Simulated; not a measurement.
**Property card for CsAu**

The calculation used DFT PBE, scalar-relativistic, plane waves, PAW.

Cutoff 420 eV; k points 6×6×6 on the computed 2-atom cell (Γ-centred); Gaussian smearing, width 0.02 eV; no spin polarisation.

The structure is relaxed at this level of theory with its symmetry kept.

```cif
data_structure
_symmetry_space_group_name_H-M 'Pm-3m'
_symmetry_Int_Tables_number 221
_cell_length_a 4.3729
_cell_length_b 4.3729
_cell_length_c 4.3729
_cell_angle_alpha 90.000
_cell_angle_beta 90.000
_cell_angle_gamma 90.000
_cell_volume 83.62
loop_
_atom_site_label
_atom_site_type_symbol
_atom_site_symmetry_multiplicity
_atom_site_Wyckoff_symbol
_atom_site_fract_x
_atom_site_fract_y
_atom_site_fract_z
_atom_site_occupancy
Cs1 Cs 1 b 0.50000 0.50000 0.50000 1
Au1 Au 1 a 0.00000 0.00000 0.00000 1
```

- Space group: Pm-3m (No. 221)
- Volume per atom: 41.81 Å³
- Formation energy from the elements' standard states (uncorrected): -0.321 eV/atom
- Kohn–Sham band gap: 1.08 eV
- Löwdin character of the top 1 eV of the valence band: Au 6s 86 %, Au 5d 8 %
- Bader charges (e): Cs (1 in the cell) 0.76, Au (1 in the cell) -0.76

Spin-orbit coupling is left out, which matters for the bands of heavy elements.

Timing: 3 timed runs behind this needed 4.6 to 36 s of wall time each, on one thread of Intel Xeon at 2.5 GHz (Skylake/Cascade Lake), where recorded. For example: PBE single point, 36 s. Some hosts were shared with other jobs. The program was a development build.
